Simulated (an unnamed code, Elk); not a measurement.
Where the states of Ga2Cu lie

```cif
data_structure
_symmetry_space_group_name_H-M 'P4/mmm'
_symmetry_Int_Tables_number 123
_cell_length_a 2.8300
_cell_length_b 2.8300
_cell_length_c 5.8390
_cell_angle_alpha 90.000
_cell_angle_beta 90.000
_cell_angle_gamma 90.000
_cell_volume 46.76
loop_
_atom_site_label
_atom_site_type_symbol
_atom_site_symmetry_multiplicity
_atom_site_Wyckoff_symbol
_atom_site_fract_x
_atom_site_fract_y
_atom_site_fract_z
_atom_site_occupancy
Ga1 Ga 2 h 0.50000 0.50000 0.29500 1
Cu1 Cu 1 a 0.00000 0.00000 0.00000 1
```

The runs use the primitive cell with vectors (2.830, 0.000, 0.000), (0.000, 2.830, 0.000), (0.000, 0.000, 5.839) Å, to which the k mesh refers.

The structure is tetragonal, space group P4/mmm (No. 123). The conventional cell has a = 2.830 Å, b = 2.830 Å, c = 5.839 Å, α = 90.00°, β = 90.00°, γ = 90.00°. Ga (site symmetry 4mm) has 1 Ga at 2.39 Å and 4 Cu at 2.64 Å as nearest neighbours. Around Cu (site symmetry 4/mmm) lie 8 Ga at 2.64 Å and 4 Cu at 2.83 Å.

The cell is COD entry 1524302, as deposited and not checked against the literature; nothing was relaxed.

Method: DFT, PBE, all-electron APW+lo, Dirac cores, scalar-relativistic bands (Elk 11.2.3 with local patches).

Numerical set-up: a Γ-centred 10×10×5 k mesh, Fermi–Dirac smearing of 0.0816 eV, R·Kmax = 8 on the mean sphere radius, lmax = 10, no spin polarisation; the unnamed code's LAPW agrees with Elk's plain run of this crystal in finding no gap (where the two part, Elk's levels and gaps are left out).

States per eV and cell, averaged over 0.4 eV, from -9.8 to 5.9 eV, with energies (bin centres) from the Fermi level; empty bins are left out. The partial columns, the largest 3 alone, are parts inside the muffin-tin spheres by angular momentum, or the part between the spheres (interstitial), summed over atoms of an element.

```
E (eV)  total  Cu d  interstitial  Ga p
  -9.7   0.38  0.00          0.22  0.01
  -9.3   0.45  0.00          0.26  0.01
  -8.9   0.50  0.00          0.29  0.02
  -8.5   0.56  0.01          0.32  0.02
  -8.1   0.64  0.01          0.36  0.03
  -7.7   0.76  0.02          0.42  0.03
  -7.4   0.87  0.04          0.47  0.04
  -7.0   0.87  0.06          0.45  0.04
  -6.6   0.80  0.08          0.41  0.04
  -6.2   0.83  0.12          0.41  0.04
  -5.8   1.00  0.21          0.46  0.06
  -5.4   1.01  0.31          0.42  0.06
  -5.0   0.98  0.37          0.38  0.07
  -4.7   1.22  0.53          0.45  0.09
  -4.3   2.65  1.64          0.72  0.16
  -3.9   5.52  4.14          1.04  0.20
  -3.5   7.14  5.90          0.91  0.17
  -3.1   6.59  5.54          0.72  0.14
  -2.7   2.41  1.62          0.49  0.13
  -2.3   1.55  0.75          0.49  0.15
  -2.0   1.42  0.54          0.53  0.17
  -1.6   1.39  0.45          0.57  0.20
  -1.2   1.35  0.33          0.62  0.22
  -0.8   1.00  0.20          0.48  0.17
  -0.4   0.80  0.16          0.39  0.14
   0.0   0.88  0.16          0.43  0.15
   0.4   0.81  0.14          0.39  0.13
   0.7   0.65  0.11          0.31  0.11
   1.1   0.81  0.12          0.39  0.14
   1.5   1.17  0.16          0.57  0.20
   1.9   1.21  0.14          0.60  0.21
   2.3   1.03  0.11          0.52  0.18
   2.7   1.07  0.10          0.56  0.19
   3.1   1.03  0.08          0.55  0.17
   3.4   1.21  0.08          0.65  0.20
   3.8   1.40  0.09          0.75  0.23
   4.2   1.35  0.07          0.73  0.23
   4.6   1.28  0.06          0.71  0.23
   5.0   1.31  0.06          0.73  0.25
   5.4   1.33  0.05          0.74  0.27
   5.8   1.25  0.05          0.70  0.25
```

Q: Where is the centre of the filled Cu d states between -15 eV and the top of the filled states?

A: -3.43 eV from the Fermi level.

Wall time with 3 atoms in the input: unnamed code, 2 min on one thread of Arm Neoverse V2. The unnamed code was a development build.
